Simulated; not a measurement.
**BeTe: band structure with r2SCAN**

BeTe:

```
Te Be
1.0
     0.00000    2.77000    2.77000
     2.77000    0.00000    2.77000
     2.77000    2.77000    0.00000
Te Be
1 1
Direct
  0.75000 0.75000 0.75000
  0.00000 0.00000 0.00000
```

| Quantity | Value |
| --- | --- |
| Program | unnamed code |
| Task | band structure |
| Functional | r2SCAN |
| Potentials or basis | all-electron LAPW, scalar-relativistic |
| Cutoff | 227 eV (chosen from the basis error) |
| Basis error allowed | 0.001 eV/atom |
| k mesh | 8 × 8 × 8 |
| Occupations | fermi-dirac, width 0.05 eV |
| Spin | no spin polarisation |

The pressure is 4.2 GPa. The band gap on the k mesh is 2.22 eV, indirect (least direct gap 3.97 eV) and the band gap along the path is 2.22 eV, indirect (least direct gap 3.97 eV).

Levels at the corners of the path, in eV from the valence-band top:
```tsv
point	band 11	band 12	band 13	band 14	band 15	band 16	band 17	band 18
Γ	-13.14	0.00	0.00	0.00	3.97	3.97	3.97	4.89
X	-10.98	-5.63	-2.94	-2.94	2.22	2.92	10.95	10.95
W	-10.94	-5.03	-4.10	-3.55	5.72	6.06	6.33	6.87
K	-11.01	-5.23	-4.30	-2.49	3.00	5.80	8.76	9.23
Γ	-13.14	0.00	0.00	0.00	3.97	3.97	3.97	4.89
L	-11.57	-6.10	-1.26	-1.26	3.69	5.00	5.00	8.46
U	-11.01	-5.23	-4.30	-2.49	3.00	5.80	8.76	9.23
W	-10.94	-5.03	-4.10	-3.55	5.72	6.06	6.33	6.87
```

Run time: 6.8 s on 1 thread of Intel(R) Xeon(R) 6975P-C (Granite Rapids), with other jobs on the host, peak memory 0.32 GiB.

Caveat: spin-orbit coupling is left out, which moves the levels of the heavy elements. r2SCAN opens gaps a little over a GGA but as a rule still falls short of measured ones.
